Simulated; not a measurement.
**Notes on LuSi2Ru2**

```
Lu Si Ru
1.0
     0.00000    4.19473    0.00000
     4.19473    0.00000    0.00000
     2.09737    2.09737   -4.77566
Lu Si Ru
1 2 2
Direct
  0.00000 0.00000 0.00000
  0.37800 0.37800 0.24400
  0.62200 0.62200 0.75600
  0.75000 0.25000 0.50000
  0.25000 0.75000 0.50000
```

Method: PBE, no spin polarisation; PAW, plane waves to 420 eV, 9×9×9 Γ-centred mesh, fermi-dirac occupations (width 0.1 eV), atoms fixed.

(1) Is it stable against the elements?

(2) Where is the largest force?

(3) Is the cell too large or too small?

(4) Metal or insulator?

(5) Give the Bader charges.

Origin: a database entry at a rescaled volume. Caveats: atoms or cell far from equilibrium.

Answers

(1) -0.82 eV an atom against the elements' usual phases (free molecules for gases, crystals otherwise, with no correction for O₂ or N₂), so it is bound against them; other compounds may still compete. Relaxing would lower it.

(2) The largest is on Si2 (and as large on other atoms): 1.59 eV/Å, components (0.00, 0.00, -1.59). It makes 180° with the line to a nearest neighbour, Si3 at 2.33 Å, pointing away from it.

(3) The pressure is -5.7 GPa (compression positive), so with the atoms held at these fractions the cell would first shrink; the forces are large, so a full relaxation may end otherwise. The principal stresses -7.2, -7.2, -2.6 GPa differ, so its shape would change too.

(4) It is a metal, with about 3.2 states/eV a cell as the mean within 0.25 eV of the Fermi level, mostly Ru d (55 %), Lu d (22 %) and Si p (12 %).

(5) Bader charges in e: Lu +1.69, Si +0.06, Ru -0.90. In the mean Lu gives up most and Ru takes most.

Timing: the run behind this (5 atoms in its input) took 64 s of wall time on one thread (processor not recorded). The program was a development build.
